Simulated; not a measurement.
CrClO:

```
CELL_PARAMETERS angstrom
3.19008 0.00000 0.00000
0.00000 3.86656 0.00000
0.00000 0.00000 7.95246
ATOMIC_POSITIONS crystal
Cr 0.50000 0.50000 0.89396
Cr 0.00000 0.00000 0.10604
Cl 0.50000 0.00000 0.31858
Cl 0.00000 0.50000 0.68142
O 0.00000 0.50000 0.05218
O 0.50000 0.00000 0.94782
```

The cell is a database's computed one.

Base run:

| Quantity | Value |
| --- | --- |
| Program | unnamed code |
| Functional | PBEsol |
| Potentials or basis | built-in PAW |
| Cutoff | 420 eV (not typed: the program's choice for these potentials) |
| k mesh | 8 × 7 × 4 |
| Occupations | fermi-dirac, width 0.05 eV |
| Spin | collinear spin, ferromagnetic start |
| Starting moments | [3.0, 3.0, 0.0, 0.0, 0.0, 0.0] μB |
| Hubbard terms | Cr d U = 3 eV |

Its results: band gap on the k mesh 1.46 eV, indirect (least direct gap 1.59 eV); pressure -0.3 GPa; net moment 6.00 μB per cell; site moments Cr +2.48; Cl -0.03; O -0.05 μB; largest force 0.075 eV/Å.

**Question.** After a change of settings the same cell gave: band gap on the k mesh 1.21 eV, indirect (least direct gap 1.33 eV); pressure -1.1 GPa; net moment 6.00 μB per cell; site moments Cr +2.45; Cl -0.02; O -0.04 μB; largest force 0.122 eV/Å. Which change was it?
A. hubbard terms from Cr d U = 3 eV to Cr d U = 5 eV
B. hubbard terms from Cr d U = 3 eV to none; hubbard projectors from ortho-atomic (the default) to none
C. hubbard terms from Cr d U = 3 eV to Cr d U = 2 eV

**Answer.** C.

Caveats: the magnetic or orbital state may not be the lowest; this functional lacks dispersion, which binds the layers, so the pressure and a relaxed spacing across them are unreliable; only a ferromagnetic start was run, and an antiferromagnetic order may lie lower in energy; the PAW data sets come from PBE, with cores solved anew for the run's functional, which leaves a small shift of forces and pressure.

Wall time of the runs with 6 atoms in the input: PBEsol band structure, 66 s; PBEsol+U band structure (7 runs), 64 s to 3.5 min each. They ran on 2 threads of Intel Xeon Platinum 8259CL (Skylake/Cascade Lake). Launch command: `dft run input.yaml --threads 2 --pin off --max-ram 5632MiB --backend cpu --events-out ev --progress --plain --runs-dir out`. The times give a sense of scale, and aren't a controlled comparison. The hosts were shared with other jobs. The program was a development build.
